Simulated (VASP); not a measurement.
Crystal: AlPt3.

```
CELL_PARAMETERS angstrom
3.88993 0.00000 0.00000
0.00000 3.88993 0.00000
0.00000 0.00000 3.88993
ATOMIC_POSITIONS crystal
Pt 0.50000 0.00000 0.50000
Pt 0.50000 0.50000 0.00000
Pt 0.00000 0.50000 0.50000
Al 0.00000 0.00000 0.00000
```

The cell comes from a database or a generator and needn't be the stable form of this composition.

Base run:

- Program: VASP 6.6.1
- Functional: r2SCAN
- Potentials or basis: VASP PAW PBE potentials, release 64 (Pt, Al)
- Cutoff: 520 eV
- k mesh: 5 × 5 × 5
- Occupations: tetrahedron
- Spin: no spin polarisation
- Hubbard terms: Pt d U = 4 eV

Its results: band gap on the k mesh none (metal or under the smearing width); pressure -7.8 GPa.

Question: The run is repeated on the same cell with these changes: hubbard terms from Pt d U = 4 eV to none. What comes out?

Answer: Band gap on the k mesh none (metal or under the smearing width); pressure -0.3 GPa.

Caveats: the PAW data sets were made with another functional, which shifts forces and pressure a little; tetrahedron occupations give inexact forces and stress in metals; U without spin polarisation on a metal has little footing (some runs); the U is typed as a test and isn't derived for this compound (some runs).

Timing: of two timed runs behind this (inputs of 4 atoms), the shorter took 88 s of wall time and the longer 91 s, on one MPI rank of AMD EPYC 7R13 (Zen 3). Launch command: `mpirun -np 1 vasp_std > vasp.out`. The hosts were shared with other jobs, which can slow a run.
